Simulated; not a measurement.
BaBrF, 6 atoms in the cell. The structure is tetragonal, space group P4/nmm (No. 129). Conventional cell: a = 4.508 Å, b = 4.508 Å, c = 7.441 Å, α = 90.00°, β = 90.00°, γ = 90.00°. Ba (site symmetry 4mm) is surrounded by 4 F at 2.67 Å. Br (site symmetry 4mm) has 5 Ba at 3.40 to 3.41 Å and 4 F at 3.45 Å and 4 Br at 3.89 Å as nearest neighbours. Around F (site symmetry -4m2) lie 4 Ba at 2.67 Å. 

- Program: an electronic-structure code
- Task: relaxation of cell and atoms
- Functional: PBEsol
- Potentials or basis: built-in PAW
- Cutoff: 420 eV (not typed: the program's choice for these potentials)
- k mesh: 6 × 6 × 4
- Occupations: fermi-dirac, width 0.05 eV
- Spin: no spin polarisation

Potentials or basis: built-in PAW.

Launch:

```console
$ dft run input.yaml --threads 2 --pin off --max-ram 5632MiB --backend cpu --events-out ev --progress --plain --runs-dir out
```

Hardware: 2 threads of Arm Neoverse V1 (shared host).

Question: How long does it take, and how much memory?

Answer: Run time: 50 s on 2 threads of Arm Neoverse V1 (shared host), peak memory 0.47 GiB. Counts: scf iterations 44, plane waves 2905, k points 30, bands 30, ion steps 8.
